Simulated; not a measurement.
## Relaxing HfS3

Computed with DFT r2SCAN, scalar-relativistic, plane waves, PAW. (500 eV cutoff, 6×8×4 k-mesh, Gaussian smearing of 0.02 eV, no spin polarisation)

What was changed: relaxed at 25 GPa.

Spin–orbit coupling is left out, which can shift energies with elements as heavy as these.

Other phases may be more stable at this pressure.

Command:

```bash
dft run input.yaml --threads 2 --pin off --max-ram 5120MiB --backend cpu --events-out ev --progress --plain --runs-dir out
```

Input:

```yaml
crystal:
  lattice:
    - [4.7505844154, 0.0, 0.0269219805]
    - [0.0, 3.4037429946, 0.0]
    - [-1.0677756558, 0.0, 8.0693409596]
  atoms:
    - { symbol: Hf, position: [0.2846084731, 0.75, 0.6644605518] }
    - { symbol: Hf, position: [0.7153915269, 0.25, 0.3355394482] }
    - { symbol: S, position: [0.8766047375, 0.75, 0.1455228297] }
    - { symbol: S, position: [0.1233952625, 0.25, 0.8544771703] }
    - { symbol: S, position: [0.2368659208, 0.25, 0.4416410291] }
    - { symbol: S, position: [0.7631340792, 0.75, 0.5583589709] }
    - { symbol: S, position: [0.5451304419, 0.25, 0.8410888206] }
    - { symbol: S, position: [0.4548695581, 0.75, 0.1589111794] }
basis:
  ecutwfc: 500
kpoints:
  mp_grid: { grid: [6, 8, 4] }
hamiltonian:
  xc: r2scan
scf:
  occupations: { method: gaussian, width: 0.02 }
output:
  forces: true
  stress: true
  eigenvalues: true
relax:
  adjacent_minimum: "off"
  f_tol: 0.008
  max_steps: 50
  cell: { stress_tol: 0.08, p_target: 25.0 }
```

F is the free energy. Steps run on the plane waves of an earlier cell, but the last one, and at times one on the way, on a freshly chosen basis, so a repeated geometry can differ a little in energy. The relaxation lowers the enthalpy F + PV at the target pressure, so F itself can rise.

At step 2 F + PV rises: a step can overshoot before the optimiser corrects it.

Steps:

```tsv
step	F − F(1) (eV)	largest force component (eV/Å)	V (Å³/atom)	P (GPa)
1	0.0000	1.168	16.322	26.64
2	1.3519	1.694	15.456	29.37
3	0.1578	0.666	16.096	26.02
4	0.3248	0.231	15.951	25.63
5	0.2284	0.071	16.011	25.18
6	0.1974	0.038	16.035	24.93
7	0.2048	0.004	16.029	25.01
8	0.2051	0.004	16.029	25.01
```

Relaxed structure:

```yaml
crystal:
  lattice:
    - [4.71166, 0.00000, 0.01733]
    - [0.00000, 3.40440, 0.00000]
    - [-1.07488, 0.00000, 7.99029]
  atoms:
    - { symbol: Hf, position: [0.28614, 0.75000, 0.66917] }
    - { symbol: Hf, position: [0.71386, 0.25000, 0.33083] }
    - { symbol: S, position: [0.87619, 0.75000, 0.13496] }
    - { symbol: S, position: [0.12381, 0.25000, 0.86504] }
    - { symbol: S, position: [0.23624, 0.25000, 0.43915] }
    - { symbol: S, position: [0.76376, 0.75000, 0.56085] }
    - { symbol: S, position: [0.56129, 0.25000, 0.84536] }
    - { symbol: S, position: [0.43871, 0.75000, 0.15464] }
```

Symmetry: P2_1/m, No. 11, monoclinic system. The conventional cell has a = 4.712 Å, b = 3.404 Å, c = 8.062 Å, α = 90.00°, β = 97.45°, γ = 90.00°. Hf (site symmetry m) has 8 S at 2.47 to 2.52 Å as nearest neighbours. S (site symmetry m) has 1 S at 2.09 Å as nearest neighbours. S (site symmetry m) has 4 Hf at 2.50 to 2.52 Å as nearest neighbours. Around S (site symmetry m) lie 1 S at 2.09 Å.

The run converged. Time: 3.7 min on 2 threads of Oxide Virtual Turin-like Processor (Zen 5) (shared host), peak memory 0.96 GiB.